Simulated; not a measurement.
## GaN: from supercell energies to defect levels (Ga on the N site)

The calculation used DFT PBE, scalar-relativistic, plane waves, PAW. (420 eV cutoff, 3×3×3 k-mesh, Gaussian smearing of 0.01 eV, collinear spin in charge -1 alone)

Host crystal, relaxed:

```
Ga N
1.0
     3.21837    0.00000    0.00000
    -1.60919    2.78719    0.00000
     0.00000    0.00000    5.24317
Ga N
2 2
Direct
  0.66667 0.33333 0.49913
  0.33333 0.66667 0.99913
  0.66667 0.33333 0.87587
  0.33333 0.66667 0.37587
```

The Ga on the N site was set at (0.667, 0.333, 0.876) of the host cell, in a supercell of 48 sites (564 Å³), relaxed at fixed cell in each charge q. The host's Kohn–Sham gap is 1.71 eV and its static dielectric constant 10.9 (mean). For each charge: the supercell's free energy over the neutral one with q electrons exchanged at the valence band top, F(q) − F(0) + qE_v; the image-charge term; and the term that aligns the potential far from the defect with the host's.

```csv
q,F(q) − F(0) + qE_v (eV),image charge (eV),alignment (eV)
0,0.000,0.000,0.000
-1,1.750,0.227,-0.276
-2,3.709,0.910,-0.628
```

Question: Add the terms and find the levels between neighbouring charges, ε(q/q′) = [A(q′) − A(q)]/(q − q′), with and without the two corrections.

Answer: A(q): 0.000 eV for 0, 1.702 eV for -1, 3.990 eV for -2.
```tsv
level	corrected (eV over E_v)	uncorrected (eV)
(0/-1)	1.70	1.75
(-1/-2)	2.29	1.96
```

As a check, a point charge in a simple cubic cell of this volume has q²αe²/(2εL) = 0.227 q² eV (e² = 14.40 eV Å, α = 2.837, L = 8.26 Å); the shape of the real cell and the anisotropy of ε can change it somewhat. The term grows as q², so it pushes donor levels down and acceptor levels up. The program doubts the alignment for q = -1, -2, so levels beside it are uncertain by about that term.

Question: Which of these charges is lowest with the Fermi level at the valence band top, at mid-gap and at the conduction band bottom?

Answer: The line A(q) + qE_F that lies lowest gives the charge: 0 at E_F = 0.00 eV, 0 at E_F = 0.86 eV, -1 at E_F = 1.71 eV. (-1/-2) falls outside this Kohn–Sham gap, so the change of charge isn't reached within it; the real gap is usually wider and may hold a localised level, while a level that comes from a carrier in the host's bands only marks the band edge and moves with it. In charge 0, -1 the cell has partly filled levels, from a carrier spread over the host's bands, a defect level that the small cell broadens into a band, or a degenerate defect level that the symmetric start can't split, so the levels beside it are doubtful. In charge -2 the extra carrier may sit in the host's bands, sampled away from their edge; a term of -0.58 eV would put the level beside it at that edge (it also undoes corrections that don't apply to a spread carrier) and isn't included above. Without the alignment that the program doubts, the level (0/-1) would lie at 1.98 eV, outside the gap, so these runs don't decide whether the defect changes charge there. Charges beyond those computed could lie lower near the band edges.

Question: The neutral defect forms at 6.75 eV with atoms taken from and returned to the elements. What are the formation energies at those three Fermi levels, and what share of sites would hold the defect at 1200 K with E_F at mid-gap, if the host still stood at that temperature?

Answer: E_f = E_f(0) + A(q) + qE_F = 6.75, 6.75, 6.74 eV. In the dilute limit the share is exp(−E_f/k_BT) = exp(−6.746/0.1034) = 4.7×10⁻²⁹, leaving out degeneracy and vibrational entropy. Both elements stand at their elemental potentials, a limit that the host or competing compounds often put out of reach. The small cell and the narrow Kohn–Sham gap leave errors of tenths of an eV or more, which change the share by orders of magnitude.

Cost: 4 runs of about 86 core-minutes in all, on Arm Neoverse V1 (shared hosts).